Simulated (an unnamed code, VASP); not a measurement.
## One calculation of GeS2, two programs

```
CELL_PARAMETERS angstrom
3.48735 0.00000 0.00000
0.00000 3.48735 0.00000
0.00000 0.00000 11.38043
ATOMIC_POSITIONS crystal
Ge 0.49437 0.50189 0.99834
Ge 0.99925 0.98242 0.50303
S 0.50265 0.00540 0.12594
S 0.49769 0.00793 0.62623
S 0.99382 0.49643 0.37595
S 0.99470 0.51276 0.87797
```

Change from the starting cell: atoms moved at random, drawn with an rms of 0.05 Å.

Alike in both runs: task single point; functional PBE; k mesh 8 × 8 × 3; occupations fermi-dirac, width 0.05 eV; no spin polarisation.

```csv
,VASP,unnamed code
version,VASP 6.6.1,unnamed code
potentials or method,"VASP PAW PBE potentials, release 64 (Ge_d, S)",unnamed-code PAW
plane-wave cutoff (eV),520,420
valence electrons in the cell,52,52
```

VASP gave:

- gap on the k mesh at the Fermi level (eV): 0.98
- least direct gap on the mesh (eV): 1.27
- pressure (GPa): 1.7
- largest component of the traceless stress (GPa): 0.89
- rms of the force components (eV/Å): 0.363

Problem. Estimate the unnamed code's values.

Solution. gap on the k mesh at the Fermi level (eV): 0.94; least direct gap on the mesh (eV): 1.23; pressure (GPa): 2.0; largest component of the traceless stress (GPa): 0.92; rms of the force components (eV/Å): 0.369.

Atom by atom the forces differ by 0.020 eV/Å (rms over components).

Caveats: an odd mesh through Γ misses points on the zone boundary, where band edges often lie (VASP); odd divisions of the mesh miss points on the zone boundary, where band edges often lie, so the gap on the mesh can be too wide (unnamed code).

Time and hardware:

|  | VASP | unnamed code |
| --- | --- | --- |
| wall time | not given | 18 s |
| run on | 1 core | 2 threads |
| processor | Intel Xeon Platinum 8488C (Sapphire Rapids) | Arm Neoverse V1 |
| launch command | `mpirun -np 1 vasp_std > vasp.out` | `dft run input.yaml --threads 2 --pin off --max-ram 5120MiB --backend cpu --events-out ev --progress --plain --runs-dir out` |

Each run was timed once on a host shared with other jobs, which can slow it. A run may also have computed things that aren't shown. The unnamed code was a development build.
